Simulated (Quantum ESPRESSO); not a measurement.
Runs of Quantum ESPRESSO 7.5 on BaC2. Symmetry: I4/mmm, No. 139, tetragonal system. Conventional cell: a = 4.407 Å, b = 4.407 Å, c = 7.269 Å, α = 90.00°, β = 90.00°, γ = 90.00°. Ba (site symmetry 4/mmm) is surrounded by 10 C at 3.00 to 3.18 Å. C (site symmetry 4mm) is surrounded by 1 C at 1.26 Å. The cell comes from a database or a generator and needn't be the stable form of this composition.

```tsv
level	potentials or basis	form of the LDA correlation	pressure (GPa)	largest force (eV/Å)
LDA	GBRV 1.5 LDA	PZ81	(c)	0.47
WC	GBRV 1.5 PBE	-	-1.8	(b)
BLYP	GBRV 1.5 PBE	-	1.2	0.34
AM05	GBRV 1.5 PBE	-	-0.8	0.43
PBEsol	GBRV 1.5 PBEsol	-	(a)	0.17
```

Alike in all rows: task dielectric tensor; no spin polarisation; cell as given; k mesh 6 × 6 × 6, shifted; cutoff (eV) 612; smearing fermi-dirac 0.05 eV.

Question: Fill in the values left out.

Answer: (a) -1.9; (b) 0.26; (c) -3.9.

Caveats: the potentials were made for another functional, which shifts forces and pressure (some runs); the cell is more than 3 GPa from zero pressure, which shifts response properties (some runs).

Runs at the PBE level aren't shown here.

Run times: 5 timed runs behind this (inputs of 3 atoms) needed 4.7 to 5.7 min of wall time each (median 5.3 min), on one thread of AMD EPYC 7R43 (Zen 3). The hosts were shared with other jobs, which can slow a run.
